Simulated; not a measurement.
**LuBi: energy against volume and a worked fit**

It takes space group Fm-3m (No. 225, cubic). Conventional cell: a = 6.204 Å, b = 6.204 Å, c = 6.204 Å, α = 90.00°, β = 90.00°, γ = 90.00°. Around Bi (site symmetry m-3m) lie 6 Lu at 3.10 Å. Lu (site symmetry m-3m) has 6 Bi at 3.10 Å as nearest neighbours.

The cell comes from a database or a generator and needn't be the stable form of this composition.

The cell was scaled at fixed shape and fractions and run with an electronic-structure code, all-electron LAPW, scalar-relativistic; PBEsol, k mesh 8 × 8 × 8 on the cell of 2 atoms, fermi-dirac occupations of 0.05 eV, no spin polarisation, no spin-orbit coupling. Energies are those that the program minimises, any entropy of the smearing included. For a metal such a mesh isn't converged to the digits shown.

| V (Å³/atom) | energy over the lowest row (meV/atom) |
| --- | --- |
| 28.0569 | 4.14 |
| 28.6538 | 0.00 |
| 29.2508 | 0.73 |
| 29.8477 | ? |
| 30.4447 | 14.92 |
| 31.0417 | 27.54 |
| 31.6386 | 43.35 |

Q: Fit the third-order Birch-Murnaghan form, give V0, B0 and B′, and predict the energy left open.

A: With y = (V0/V)^(2/3), E = E0 + (9 V0 B0/16) [(y - 1)³ B′ + (y - 1)² (6 - 4y)]. Least squares through the rows shown give V0 = 28.8556 Å³/atom, E0 = -0.27 meV, B0 = 60.99 GPa (1 eV/Å³ = 160.218 GPa) and B′ = 4.14, with a largest miss of 0.01 meV. At V = 29.8477 the form with these constants gives 5.86 meV; the run gave 5.85 meV an atom.

Time and hardware: the PBEsol equation of state behind this (2 atoms in its input) took 2 min of wall time on one thread of Arm Neoverse V1. The host was shared, so the time is rough. The program was a development build.
